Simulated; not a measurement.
Input file:

```yaml
crystal:
  lattice:
    - [7.5878855819, 0.0, 0.0]
    - [0.0, 6.2354893696, 0.0]
    - [0.0, 0.0, 23.1504677833]
  atoms:
    - { symbol: Zn, position: [0.5, 0.9943873708, 0.3455653715] }
    - { symbol: Zn, position: [0.0, 0.9943873708, 0.3455653715] }
    - { symbol: S, position: [0.5, 0.6206126292, 0.3455653715] }
    - { symbol: S, position: [0.0, 0.6206126292, 0.3455653715] }
    - { symbol: Zn, position: [0.75, 0.4943873708, 0.3928740029] }
    - { symbol: Zn, position: [0.25, 0.4943873708, 0.3928740029] }
    - { symbol: S, position: [0.75, 0.1206126292, 0.3928740029] }
    - { symbol: S, position: [0.25, 0.1206126292, 0.3928740029] }
    - { symbol: Zn, position: [0.75, 0.9895385207, 0.4916940697] }
    - { symbol: Zn, position: [0.25, 0.9895385207, 0.4916940697] }
    - { symbol: S, position: [0.75, 0.6119560636, 0.4908068056] }
    - { symbol: S, position: [0.25, 0.6119560636, 0.4908068056] }
    - { symbol: Zn, position: [0.0, 0.434186216, 0.5150534734] }
    - { symbol: Zn, position: [0.5, 0.434186216, 0.5150534734] }
    - { symbol: S, position: [0.0, 0.0927715123, 0.5406686865] }
    - { symbol: S, position: [0.5, 0.0927715123, 0.5406686865] }
    - { symbol: "N", position: [0.8249088379, 0.3505216366, 0.6330901451] }
    - { symbol: "N", position: [0.75, 0.2634788641, 0.5998467563] }
basis:
  ecutwfc: 420
kpoints:
  mp_grid: { grid: [2, 3, 1] }
hamiltonian:
  xc: pbe
  dispersion: d3bj
scf:
  occupations: { method: gaussian, width: 0.05 }
output:
  forces: true
  eigenvalues: true
  write_density: true
  write_potential: true
  elf: true
  volumetric_format: npy
relax:
  adjacent_minimum: "off"
  f_tol: 0.04
  max_steps: 100
  constraints: [{ sites: [0, 1, 2, 3, 4, 5, 6, 7] }]
efield:
  axis: 3
  dipole_correction: true
  ramp_width: 0.04
```

Launched with
```bash
dft run input.yaml --threads 4 --pin off --max-ram 10240MiB --backend cpu --events-out ev --progress --plain --runs-dir out
```

Method: DFT PBE+D3(BJ), scalar-relativistic, plane waves, PAW.

Abridged output:

```
Pseudopotentials: kind: paw
Pseudopotential: Zn, paw, valence charge 12, recommended cutoff 420 eV (normal)
Pseudopotential: S, paw, valence charge 6, recommended cutoff 420 eV (normal)
Pseudopotential: N, paw, valence charge 5, recommended cutoff 420 eV (normal)
Functional definition: PBE
Crystal: 18 atoms, lattice volume = 1095.345 Å³
Basis set: ecut = 420 eV, 21485 PW (Γ), exchange–correlation on 108×90×320 points (8 copies of the dense FFT grid, shifted against one another)
Bands: 95, of which v1, the nominal top of the filled ones, is band 77 counted from 1 (76 counted from 0)
Symmetry: 1 space group operations
Space group: P1 (ITA 1), of the structure as read, at distance tolerance 1.0e-4 Å
k-points: 4 of 6 (time reversal used)
Initial density: superposition of atomic densities (neutral atoms: chi_scale 0, normalization atom), corrected by the library's trained network
Initial wavefunctions: pseudopotential atomic-orbital guess
Functional: x = pbe(κ = 0.804, μ = 0.21951497), c = pbe(β = 0.06672455)
SCF iter   1: F=—  HF=-34549.177619 eV  |F-HF|=—  |Δ(HF+E_count)|=         —  Δρ=1.96e-3  dr2=8.99e-2  ethr=1.77e-3  p=-0.218 e·Å  D=-3.61e-2 V/Å  ΔV_dip=0.84 eV  dr2_dipole=7.68e-3  V_vac-E_F(+/−)=5.15/4.31 eV  ⟨swp⟩=8.8  Hψ=1889  notcnv=0  defer=22
efield: sawtooth ramp at fractional position 0.9693 (placed from the atoms, in the widest stretch of the axis that holds none; the zero of the levels goes with the place), width 0.0400; the density the first Hamiltonian is built on has a dipole p = -0.218 e·Å; the dipole correction subtracts the counter field D = -3.61e-2 V/Å, which shifts the + side's vacuum level by +0.84 eV against the − side's; the planar-averaged density in the ramp window peaks in size at 4.5e-6 e/Å³
SCF iter   2: F=—  HF=-34549.166438 eV  |F-HF|=—  |Δ(HF+E_count)|=   1.12e-2  Δρ=8.96e-4  dr2=1.43e-2  ethr=5.84e-5  p=-0.142 e·Å  D=-2.34e-2 V/Å  ΔV_dip=0.54 eV  dr2_dipole=4.82e-5  V_vac-E_F(+/−)=4.90/4.36 eV  ⟨swp⟩=3.0  Hψ=785  notcnv=0  defer=47
SCF iter   3: F=—  HF=-34549.166388 eV  |F-HF|=—  |Δ(HF+E_count)|=   5.03e-5  Δρ=6.29e-4  dr2=4.66e-3  ethr=9.31e-6  p=-0.125 e·Å  D=-2.07e-2 V/Å  ΔV_dip=0.48 eV  dr2_dipole=2.27e-5  V_vac-E_F(+/−)=4.83/4.35 eV  ⟨swp⟩=2.0  Hψ=659  notcnv=0  defer=47
SCF iter   4: F=—  HF=-34549.166825 eV  |F-HF|=—  |Δ(HF+E_count)|=   4.37e-4  Δρ=3.53e-4  dr2=1.43e-3  ethr=3.03e-6  p=-0.119 e·Å  D=-1.97e-2 V/Å  ΔV_dip=0.46 eV  dr2_dipole=2.45e-5  V_vac-E_F(+/−)=4.80/4.35 eV  ⟨swp⟩=2.0  Hψ=699  notcnv=0  defer=47
SCF iter   5: F=—  HF=-34549.166741 eV  |F-HF|=—  |Δ(HF+E_count)|=   8.42e-5  Δρ=8.48e-5  dr2=8.58e-5  ethr=9.27e-7  p=-0.113 e·Å  D=-1.87e-2 V/Å  ΔV_dip=0.43 eV  dr2_dipole=7.72e-6  V_vac-E_F(+/−)=4.78/4.35 eV  ⟨swp⟩=2.0  Hψ=626  notcnv=0  defer=47
SCF iter   6: F=-34549.166754 eV  HF=-34549.166757 eV  |F-HF|=2.81e-6  |Δ(HF+E_count)|=   1.61e-5  Δρ=3.60e-5  dr2=1.15e-5  ethr=2.60e-8  p=-0.115 e·Å  D=-1.89e-2 V/Å  ΔV_dip=0.44 eV  dr2_dipole=1.41e-7  V_vac-E_F(+/−)=4.79/4.35 eV  ⟨swp⟩=24.2  Hψ=4689  notcnv=0
SCF 1 converged in 6 iterations: F = -34549.166754 eV  dr2 = 1.15e-5
relax step   1: F+E_penalty+E_count = -34549.16675391 eV  Δ(F+E_penalty+E_count) = +0.000e0 eV  max|allowed force component| = 1.228e0 eV/Å  Δτ_max = 0.0000 Å  (6 SCF iters, dr2 threshold 4.00e-5 eV, accepted)
Initial density: handed on by an earlier stage of this run
Initial wavefunctions: those handed on with the density
SCF iter   1: F=—  HF=-34549.681412 eV  |F-HF|=—  |Δ(HF+E_count)|=         —  Δρ=1.28e-2  dr2=4.69e-1  ethr=2.93e-4  p=-0.115 e·Å  D=-1.89e-2 V/Å  ΔV_dip=0.44 eV  dr2_dipole=5.94e-4  V_vac-E_F(+/−)=4.78/4.34 eV  ⟨swp⟩=1.8  Hψ=1397  notcnv=0  defer=37
efield: sawtooth ramp at fractional position 0.9693 (handed on by an earlier solve), width 0.0400; the density the first Hamiltonian is built on has a dipole p = -0.115 e·Å; the dipole correction subtracts the counter field D = -1.89e-2 V/Å, which shifts the + side's vacuum level by +0.44 eV against the − side's; the planar-averaged density in the ramp window peaks in size at 2.6e-6 e/Å³
SCF iter   2: F=—  HF=-34549.627841 eV  |F-HF|=—  |Δ(HF+E_count)|=   5.36e-2  Δρ=6.24e-3  dr2=1.35e-1  ethr=2.93e-4  p=-0.142 e·Å  D=-2.35e-2 V/Å  ΔV_dip=0.54 eV  dr2_dipole=5.24e-4  V_vac-E_F(+/−)=4.88/4.33 eV  ⟨swp⟩=3.0  Hψ=678  notcnv=0  defer=37
SCF iter   3: F=—  HF=-34549.622145 eV  |F-HF|=—  |Δ(HF+E_count)|=   5.70e-3  Δρ=3.36e-3  dr2=6.53e-2  ethr=8.77e-5  p=-0.113 e·Å  D=-1.87e-2 V/Å  ΔV_dip=0.43 eV  dr2_dipole=4.40e-4  V_vac-E_F(+/−)=4.77/4.34 eV  ⟨swp⟩=2.0  Hψ=674  notcnv=0  defer=38
SCF iter   4: F=—  HF=-34549.612527 eV  |F-HF|=—  |Δ(HF+E_count)|=   9.62e-3  Δρ=4.08e-4  dr2=6.61e-4  ethr=4.24e-5  p=-0.124 e·Å  D=-2.05e-2 V/Å  ΔV_dip=0.48 eV  dr2_dipole=5.61e-6  V_vac-E_F(+/−)=4.81/4.34 eV  ⟨swp⟩=2.0  Hψ=725  notcnv=0  defer=43
SCF iter   5: F=-34549.612612 eV  HF=-34549.612623 eV  |F-HF|=1.06e-5  |Δ(HF+E_count)|=   9.55e-5  Δρ=6.84e-5  dr2=3.36e-5  ethr=6.12e-8  p=-0.121 e·Å  D=-1.99e-2 V/Å  ΔV_dip=0.46 eV  dr2_dipole=2.15e-6  V_vac-E_F(+/−)=4.80/4.34 eV  ⟨swp⟩=20.8  Hψ=4235  notcnv=0
SCF 2 converged in 5 iterations: F = -34549.612612 eV  dr2 = 3.36e-5
relax step   2: F+E_penalty+E_count = -34549.61261193 eV  Δ(F+E_penalty+E_count) = -4.459e-1 eV  max|allowed force component| = 8.628e-1 eV/Å  Δτ_max = 0.1949 Å  (5 SCF iters, dr2 threshold 9.43e-5 eV, accepted)
SCF iter   1: F=—  HF=-34549.901347 eV  |F-HF|=—  |Δ(HF+E_count)|=         —  Δρ=1.35e-2  dr2=4.84e-1  ethr=3.02e-3  p=-0.121 e·Å  D=-1.99e-2 V/Å  ΔV_dip=0.46 eV  dr2_dipole=8.08e-4  V_vac-E_F(+/−)=4.79/4.33 eV  ⟨swp⟩=3.2  Hψ=948  notcnv=0  defer=22
efield: sawtooth ramp at fractional position 0.9693 (handed on by an earlier solve), width 0.0400; the density the first Hamiltonian is built on has a dipole p = -0.121 e·Å; the dipole correction subtracts the counter field D = -1.99e-2 V/Å, which shifts the + side's vacuum level by +0.46 eV against the − side's; the planar-averaged density in the ramp window peaks in size at 3.1e-6 e/Å³
SCF iter   2: F=—  HF=-34549.848596 eV  |F-HF|=—  |Δ(HF+E_count)|=   5.28e-2  Δρ=6.67e-3  dr2=1.34e-1  ethr=3.14e-4  p=-0.151 e·Å  D=-2.49e-2 V/Å  ΔV_dip=0.58 eV  dr2_dipole=6.09e-4  V_vac-E_F(+/−)=4.90/4.32 eV  ⟨swp⟩=2.8  Hψ=780  notcnv=0  defer=41
SCF iter   3: F=—  HF=-34549.843261 eV  |F-HF|=—  |Δ(HF+E_count)|=   5.33e-3  Δρ=3.36e-3  dr2=5.87e-2  ethr=8.68e-5  p=-0.119 e·Å  D=-1.96e-2 V/Å  ΔV_dip=0.45 eV  dr2_dipole=3.80e-4  V_vac-E_F(+/−)=4.79/4.33 eV  ⟨swp⟩=2.0  Hψ=673  notcnv=0  defer=41
SCF iter   4: F=—  HF=-34549.835196 eV  |F-HF|=—  |Δ(HF+E_count)|=   8.07e-3  Δρ=3.23e-4  dr2=5.55e-4  ethr=3.81e-5  p=-0.127 e·Å  D=-2.10e-2 V/Å  ΔV_dip=0.49 eV  dr2_dipole=4.60e-6  V_vac-E_F(+/−)=4.81/4.33 eV  ⟨swp⟩=2.0  Hψ=667  notcnv=0  defer=41
   ...
SCF iter   2: F=—  HF=-34550.218464 eV  |F-HF|=—  |Δ(HF+E_count)|=   3.82e-3  Δρ=9.11e-4  dr2=2.42e-3  ethr=1.03e-5  p=-0.073 e·Å  D=-1.20e-2 V/Å  ΔV_dip=0.28 eV  dr2_dipole=2.23e-7  V_vac-E_F(+/−)=4.63/4.35 eV  ⟨swp⟩=2.0  Hψ=763  notcnv=0  defer=50
SCF iter   3: F=—  HF=-34550.218436 eV  |F-HF|=—  |Δ(HF+E_count)|=   2.77e-5  Δρ=3.59e-4  dr2=1.22e-3  ethr=1.57e-6  p=-0.074 e·Å  D=-1.23e-2 V/Å  ΔV_dip=0.28 eV  dr2_dipole=1.04e-5  V_vac-E_F(+/−)=4.64/4.35 eV  ⟨swp⟩=2.0  Hψ=557  notcnv=0  defer=50
SCF iter   4: F=—  HF=-34550.218233 eV  |F-HF|=—  |Δ(HF+E_count)|=   2.03e-4  Δρ=1.21e-4  dr2=7.17e-5  ethr=7.92e-7  p=-0.072 e·Å  D=-1.18e-2 V/Å  ΔV_dip=0.27 eV  dr2_dipole=3.05e-7  V_vac-E_F(+/−)=4.63/4.35 eV  ⟨swp⟩=2.0  Hψ=556  notcnv=0  defer=50
SCF iter   5: F=-34550.218232 eV  HF=-34550.218232 eV  |F-HF|=2.42e-7  |Δ(HF+E_count)|=   1.38e-6  Δρ=1.84e-5  dr2=2.02e-6  ethr=4.66e-8  p=-0.072 e·Å  D=-1.19e-2 V/Å  ΔV_dip=0.27 eV  dr2_dipole=7.16e-8  V_vac-E_F(+/−)=4.63/4.35 eV  ⟨swp⟩=18.5  Hψ=3731  notcnv=0
SCF 36 converged in 5 iterations: F = -34550.218232 eV  dr2 = 2.02e-6
relax step  36: F+E_penalty+E_count = -34550.21823160 eV  Δ(F+E_penalty+E_count) = -4.878e-4 eV  max|allowed force component| = 2.204e-1 eV/Å  Δτ_max = 0.0369 Å  (5 SCF iters, dr2 threshold 1.00e-4 eV, accepted)
SCF iter   1: F=—  HF=-34550.221658 eV  |F-HF|=—  |Δ(HF+E_count)|=         —  Δρ=1.79e-3  dr2=1.14e-2  ethr=7.10e-5  p=-0.072 e·Å  D=-1.19e-2 V/Å  ΔV_dip=0.27 eV  dr2_dipole=9.75e-7  V_vac-E_F(+/−)=4.63/4.35 eV  ⟨swp⟩=3.0  Hψ=1060  notcnv=0  defer=50
efield: sawtooth ramp at fractional position 0.9693 (handed on by an earlier solve), width 0.0400; the density the first Hamiltonian is built on has a dipole p = -0.072 e·Å; the dipole correction subtracts the counter field D = -1.19e-2 V/Å, which shifts the + side's vacuum level by +0.27 eV against the − side's; the planar-averaged density in the ramp window peaks in size at 9.7e-7 e/Å³
SCF iter   2: F=—  HF=-34550.218903 eV  |F-HF|=—  |Δ(HF+E_count)|=   2.76e-3  Δρ=7.62e-4  dr2=1.66e-3  ethr=7.43e-6  p=-0.072 e·Å  D=-1.19e-2 V/Å  ΔV_dip=0.27 eV  dr2_dipole=9.58e-7  V_vac-E_F(+/−)=4.63/4.35 eV  ⟨swp⟩=2.0  Hψ=706  notcnv=0  defer=50
SCF iter   3: F=—  HF=-34550.218760 eV  |F-HF|=—  |Δ(HF+E_count)|=   1.43e-4  Δρ=1.31e-4  dr2=7.98e-5  ethr=1.08e-6  p=-0.071 e·Å  D=-1.17e-2 V/Å  ΔV_dip=0.27 eV  dr2_dipole=3.24e-7  V_vac-E_F(+/−)=4.62/4.35 eV  ⟨swp⟩=2.0  Hψ=542  notcnv=0  defer=50
SCF iter   4: F=—  HF=-34550.218783 eV  |F-HF|=—  |Δ(HF+E_count)|=   2.30e-5  Δρ=1.05e-4  dr2=1.26e-4  ethr=1.35e-8  p=-0.069 e·Å  D=-1.15e-2 V/Å  ΔV_dip=0.27 eV  dr2_dipole=7.31e-7  V_vac-E_F(+/−)=4.62/4.35 eV  ⟨swp⟩=18.2  Hψ=4206  notcnv=0
SCF iter   5: F=-34550.218760 eV  HF=-34550.218760 eV  |F-HF|=2.55e-7  |Δ(HF+E_count)|=   2.31e-5  Δρ=7.78e-6  dr2=6.46e-7  ethr=1.35e-8  p=-0.070 e·Å  D=-1.16e-2 V/Å  ΔV_dip=0.27 eV  dr2_dipole=6.76e-8  V_vac-E_F(+/−)=4.62/4.35 eV  ⟨swp⟩=12.8  Hψ=3332  notcnv=0
SCF 37 converged in 5 iterations: F = -34550.218760 eV  dr2 = 6.46e-7
relax step  37: F+E_penalty+E_count = -34550.21875990 eV  Δ(F+E_penalty+E_count) = -5.283e-4 eV  max|allowed force component| = 5.743e-3 eV/Å  Δτ_max = 0.0398 Å  (5 SCF iters, dr2 threshold 2.07e-5 eV, accepted)
SCF iter   1: F=—  HF=-34550.218896 eV  |F-HF|=—  |Δ(HF+E_count)|=         —  Δρ=7.86e-6  dr2=6.67e-7  ethr=4.34e-10  p=-0.070 e·Å  D=-1.16e-2 V/Å  ΔV_dip=0.27 eV  dr2_dipole=7.03e-8  V_vac-E_F(+/−)=4.62/4.35 eV  ⟨swp⟩=1.0  Hψ=912  notcnv=0
efield: sawtooth ramp at fractional position 0.9693 (handed on by an earlier solve), width 0.0400; the density the first Hamiltonian is built on has a dipole p = -0.070 e·Å; the dipole correction subtracts the counter field D = -1.16e-2 V/Å, which shifts the + side's vacuum level by +0.27 eV against the − side's; the planar-averaged density in the ramp window peaks in size at 9.6e-7 e/Å³
SCF iter   2: F=—  HF=-34550.218760 eV  |F-HF|=—  |Δ(HF+E_count)|=   1.36e-4  Δρ=5.22e-6  dr2=2.90e-7  ethr=4.33e-10  p=-0.070 e·Å  D=-1.15e-2 V/Å  ΔV_dip=0.27 eV  dr2_dipole=4.37e-9  V_vac-E_F(+/−)=4.62/4.35 eV  ⟨swp⟩=2.0  Hψ=638  notcnv=0
SCF iter   3: F=-34550.218760 eV  HF=-34550.218760 eV  |F-HF|=5.34e-8  |Δ(HF+E_count)|=  1.24e-10  Δρ=2.47e-6  dr2=5.19e-8  ethr=6.49e-11  p=-0.070 e·Å  D=-1.15e-2 V/Å  ΔV_dip=0.27 eV  dr2_dipole=7.93e-10  V_vac-E_F(+/−)=4.62/4.35 eV  ⟨swp⟩=9.5  Hψ=2648  notcnv=0
SCF 38 converged in 3 iterations: F = -34550.218760 eV  dr2 = 5.19e-8
relax step  38: F+E_penalty+E_count = -34550.21876028 eV  Δ(F+E_penalty+E_count) = -3.767e-7 eV  max|allowed force component| = 5.762e-3 eV/Å  Δτ_max = 0.0000 Å  (3 SCF iters, accepted)
WARN: The output density's exchange-correlation potential varies sharply where the density is thin. Do not read a vacuum level from v_tot or v_xc, or from such a field of the output density. On a cell that repeats whose density bears no net charge and no dipole along the vacuum's axis use v_es (v_loc + v_h of the components); under efield.dipole_correction with no amplitude use v_es + v_field, which holds any external_charges[].barrier, or the levels of the report's work_function block, which leave it out; under a non-zero efield.amplitude the vacuum is tilted and has no level; on a cell that repeats and bears such a dipole with no correction it is tilted too, and efield.dipole_correction wi ...
SCF converged after 3 iterations
Free energy (F): -34550.218760 eV
Harris-Foulkes:  -34550.218760 eV  (|F-HF|=5.34e-8)
Internal energy: -34550.218760 eV  (E = F + TS)
E sigma→0 (E₀):  -34550.218760 eV
Fermi energy:    -1.068599 eV
Dipole field:    D = -0.011526 V/Å  (p = -0.069772 e·Å, saw-weighted, corrected)
Work function:   Φ+ = 4.6193 eV   Φ− = 4.3525 eV
Levels:          The Fermi level and band energies are counted from a zero that moves with the ramp; work functions are not
--- Per-component energies (eV) ---
  E_band       = -1200.638393
  E_kinetic    = 2151.366330
  E_local      = -102990.346572  (includes V_loc(G=0)·N_el)
  E_nonlocal   = 5237.961030
  E_hartree    = 49457.181961
  E_xc         = -1986.322085
  E_vxc        = -1256.167495  (∫ρ·V_xc dr)
  E_paw        = -19682.128690  (= ΣΔE_a)
  E_vpaw       = -3256.268648  (= ΣTr[D̂ρ^β])
  E_aug_tail   = -0.002762  (compensation charges beyond the density's cutoff)
  E_efield     = 0.000402  (sawtooth field / dipole correction)
  E_vefield    = -1.526728  (∫n·V_field dr)
  E_ewald      = 33265.708520
  E_disp       = -3.636895  (pairwise vdW)
  E_smearing   =  0.000000  (= −TS)
--- Forces (eV/Å), atoms counted from 1 ---
  atom   1  Zn    -0.00119567    -0.95548986     1.21560550
  atom   2  Zn     0.00104356    -0.95351311     1.21434094
  atom   3  S      0.00115444     0.26394825    -0.34226551
  atom   4  S      0.00199288     0.26192688    -0.34053790
  atom   5  Zn    -0.01153146     0.57947990    -0.33630191
  atom   6  Zn     0.01352566     0.58117641    -0.32751454
  atom   7  S      0.00209737     0.11214846    -0.54552007
  atom   8  S     -0.00142305     0.11052892    -0.53811947
  atom   9  Zn     0.00042709    -0.00016224    -0.00054526
  atom  10  Zn    -0.00080570    -0.00083306    -0.00149122
  atom  11  S      0.00306346    -0.00129976    -0.00071080
  atom  12  S     -0.00130144    -0.00024474     0.00478776
  atom  13  Zn    -0.00168505     0.00249032    -0.00576193
  atom  14  Zn     0.00120382    -0.00207779    -0.00178317
  atom  15  S     -0.00003926    -0.00290891     0.00214609
  atom  16  S     -0.00035555     0.00348600     0.00498688
  atom  17  N     -0.00432385     0.00052307     0.00044536
  atom  18  N     -0.00182055     0.00079325    -0.00180355
--- Band table (eV) ---
  k-point 0: bands = ["-24.9954", "-15.0648", "-14.5975", "-14.5102", "-14.1971", "-13.8874", "-13.6931", "-13.4286", "-13.2099", "-10.5326", "-8.6539", "-8.6242", "-8.6000", "-8.5577", "-8.5241", "-8.5024", "-8.4856", "-8.4475", "-8.4414", "-8.4287", "-8.4011", "-8.3676", "-8.3579", "-8.3544", "-8.3328", "-8.3238", "-8.3127", "-8.2928", "-8.2898", "-8.2634", "-8.2298", "-8.2234", "-8.1114", "-8.0595", "-8.0274", "-7.9699", "-7.9654", "-7.9588", "-7.9257", "-7.9253", "-7.8468", "-7.8294", "-7.8176", "-7.8062", "-7.7903", "-7.7595", "-7.6482", "-7.6428", "-7.6353", "-7.6224", "-7.6042", "-7.5560", "-7.3027", "-7.0855", "-6.5007", "-6.4426", "-6.3199", "-6.2370", "-5.6623", "-5.5256", "-5.3777 ...
  k-point 1: bands = ["-24.9954", "-14.9031", "-14.6315", "-14.4290", "-14.2665", "-13.9895", "-13.6803", "-13.5152", "-13.1943", "-10.5377", "-8.6581", "-8.6354", "-8.6225", "-8.5940", "-8.5793", "-8.5179", "-8.4983", "-8.4930", "-8.4739", "-8.4480", "-8.4119", "-8.3977", "-8.3939", "-8.3376", "-8.3262", "-8.3144", "-8.2997", "-8.2929", "-8.2860", "-8.2660", "-8.2338", "-8.2249", "-8.1237", "-8.0912", "-8.0436", "-8.0315", "-7.9871", "-7.9706", "-7.9495", "-7.9356", "-7.9036", "-7.9014", "-7.8933", "-7.8328", "-7.8122", "-7.7730", "-7.6884", "-7.6811", "-7.6795", "-7.6517", "-7.6128", "-7.5685", "-7.3035", "-6.8097", "-6.6783", "-6.4264", "-6.2496", "-6.2295", "-5.9685", "-5.3314", "-4.4613 ...
  k-point 2: bands = ["-24.9954", "-14.8185", "-14.8132", "-14.4104", "-14.4075", "-13.7832", "-13.7683", "-13.3216", "-13.3205", "-10.5322", "-8.6514", "-8.6299", "-8.6021", "-8.6005", "-8.4782", "-8.4744", "-8.4662", "-8.4474", "-8.4340", "-8.4221", "-8.4177", "-8.4059", "-8.3637", "-8.3532", "-8.3474", "-8.3455", "-8.3221", "-8.2987", "-8.2963", "-8.2858", "-8.2396", "-8.2381", "-8.1134", "-8.1051", "-8.0011", "-7.9989", "-7.9419", "-7.9399", "-7.9302", "-7.9267", "-7.8606", "-7.8583", "-7.8514", "-7.8460", "-7.7287", "-7.7280", "-7.7063", "-7.7058", "-7.5843", "-7.5827", "-7.5281", "-7.5252", "-7.2944", "-6.7547", "-6.7165", "-6.2693", "-6.1838", "-5.4344", "-5.4095", "-5.2903", "-5.2782 ...
  k-point 3: bands = ["-24.9954", "-14.6860", "-14.6812", "-14.4591", "-14.4558", "-13.8438", "-13.8267", "-13.3619", "-13.3609", "-10.5371", "-8.6545", "-8.6438", "-8.6011", "-8.5992", "-8.5321", "-8.5194", "-8.4858", "-8.4747", "-8.4609", "-8.4487", "-8.4435", "-8.4215", "-8.3662", "-8.3615", "-8.3599", "-8.3478", "-8.3384", "-8.3256", "-8.2962", "-8.2959", "-8.2548", "-8.2275", "-8.1296", "-8.1283", "-8.0484", "-8.0443", "-8.0065", "-8.0041", "-7.9188", "-7.9139", "-7.9028", "-7.9008", "-7.8548", "-7.8510", "-7.8199", "-7.8191", "-7.7106", "-7.7065", "-7.6897", "-7.6864", "-7.6104", "-7.6021", "-7.2607", "-6.3129", "-6.2632", "-6.0551", "-6.0420", "-5.6869", "-5.5903", "-5.2552", "-5.2242 ...
--- Relaxed structure (38 steps of the walk, 34 accepted, 0 SCFs on fresh bases) ---
  F+E_penalty+E_count = -34550.21876028 eV   max|allowed force component| = 5.762e-3 eV/Å
  atoms:
    - { symbol: Zn, position: [0.49999999, 0.99438737, 0.3455653715] }
    - { symbol: Zn, position: [0.0, 0.99438737, 0.3455653715] }
    - { symbol: S, position: [0.49999999, 0.6206126292, 0.3455653715] }
    - { symbol: S, position: [0.0, 0.6206126292, 0.3455653715] }
    - { symbol: Zn, position: [0.74999999, 0.49438737, 0.3928740029] }
    - { symbol: Zn, position: [0.24999999, 0.49438737, 0.3928740029] }
    - { symbol: S, position: [0.74999999, 0.12061262, 0.3928740029] }
    - { symbol: S, position: [0.24999999, 0.12061262, 0.3928740029] }
    - { symbol: Zn, position: [0.75011968, 0.98940074, 0.49157110] }
    - { symbol: Zn, position: [0.25014143, 0.98941927, 0.49170363] }
    - { symbol: S, position: [0.75025199, 0.61231461, 0.49051563] }
    - { symbol: S, position: [0.25047754, 0.61240992, 0.49063213] }
    - { symbol: Zn, position: [0.00042684, 0.43514288, 0.51471222] }
    - { symbol: Zn, position: [0.50016075, 0.43826638, 0.51778107] }
    - { symbol: S, position: [-1.14596277e-6, 0.09396926, 0.54069436] }
    - { symbol: S, position: [0.50023837, 0.09291374, 0.54054677] }
    - { symbol: N, position: [0.59102770, 0.66257053, 0.66915130] }
    - { symbol: N, position: [0.53604738, 0.60670583, 0.62775945] }
```

The relaxation met its thresholds.

The run took 10 min on 4 threads of Arm Neoverse V2 (shared host), peak memory 1.9 GiB.